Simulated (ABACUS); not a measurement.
Crystal: AlCu3.

```
Cu Al
1.0
     0.00000    2.88801    2.88801
     2.88801    0.00000    2.88801
     2.88801    2.88801    0.00000
Cu Al
3 1
Direct
  0.75000 0.75000 0.75000
  0.25000 0.25000 0.25000
  0.50000 0.50000 0.50000
  0.00000 0.00000 0.00000
```

The cell comes from a database or a generator and needn't be the stable form of this composition.

| Property | Result |
| --- | --- |
| Program | ABACUS 3.10.1 |
| Task | single point |
| Functional | PBE |
| Potentials or basis | PseudoDojo NC SR 0.4.1 PBE standard |
| Cutoff | 1252 eV |
| Density cutoff | 5007 eV |
| Basis | plane waves |
| k mesh | 8 × 8 × 8 |
| Occupations | fermi-dirac, width 0.05 eV |
| Spin | no spin polarisation |

On this cell: largest force zero by symmetry; band gap on the k mesh none (metal or under the smearing width).

The same run follows on a disturbed copy (atoms moved at random, drawn with an rms of 0.05 Å):

```
CELL_PARAMETERS angstrom
0.00000 2.88801 2.88801
2.88801 0.00000 2.88801
2.88801 2.88801 0.00000
ATOMIC_POSITIONS crystal
Cu 0.75721 0.75143 0.74816
Cu 0.25563 0.25694 0.25137
Cu 0.48943 0.49828 0.51088
Al 0.99419 0.98404 0.00658
```

Question: What changes?

Answer: The energy (extrapolated to zero smearing) moves by +13.8 meV/atom; largest force 0.729 eV/Å; band gap on the k mesh none (metal or under the smearing width).

Forces on the atoms (eV/Å):
```
Cu   0.000 -0.146 -0.518
Cu  -0.169 -0.068 -0.575
Cu  -0.134  0.137  0.433
Al   0.302  0.077  0.659
```

Of two timed runs behind this (PBE single point; inputs of 4 atoms), the shorter needed 20 s of wall time and the longer 2.7 min, on 4 MPI ranks of Intel Xeon 6975P-C (Granite Rapids). Launch command: `OMP_NUM_THREADS=1 mpirun -np 4 abacus > log`. The hosts were shared with other jobs.
